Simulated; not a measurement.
## CdO2: the effect of functional

Crystal: CdO2.

```
CELL_PARAMETERS angstrom
3.49925 0.00000 0.00000
-1.74963 3.03044 0.00000
0.00000 0.00000 4.17555
ATOMIC_POSITIONS crystal
Cd 0.00000 0.00000 0.00000
O 0.33333 0.66667 0.24422
O 0.66667 0.33333 0.75578
```

The cell comes from a database or a generator and needn't be the stable form of this composition.

The cell isn't the ideal one: volume scaled by 1.02.

Alike in all runs:

- Program: an electronic-structure code
- Task: single point
- Potentials or basis: built-in PAW
- k mesh: 9 × 9 × 7
- Occupations: fermi-dirac, width 0.05 eV
- Spin: no spin polarisation

| functional | cutoff | pressure (GPa) | largest force (eV/Å) |
| --- | --- | --- | --- |
| LDA | 420 eV (not typed: the program's choice for these potentials) | -15.9 | 0.58 |
| PBE | 420 eV (not typed: the program's choice for these potentials) | -6.7 | 0.19 |
| PBEsol | 420 eV (not typed: the program's choice for these potentials) | -11.7 | 0.41 |
| r2SCAN | 500 eV (not typed: the program's choice for these potentials) | ? | ? |

What does the run with functional r2SCAN give?

Pressure -11.0 GPa; largest force 0.34 eV/Å.

Caveats: the PAW data sets come from PBE, with cores solved anew for the run's functional, which leaves a small shift of forces and pressure (some runs).

Wall-clock times with 3 atoms in the input: LDA single point, 2.3 s; PBE single point, 3 s; PBEsol single point, 3.1 s; r2SCAN single point, 6.1 s. They ran on one thread of Intel Xeon at 2.3 GHz. Each time covers all that its run computed. The hosts were shared, and the program was a development build.
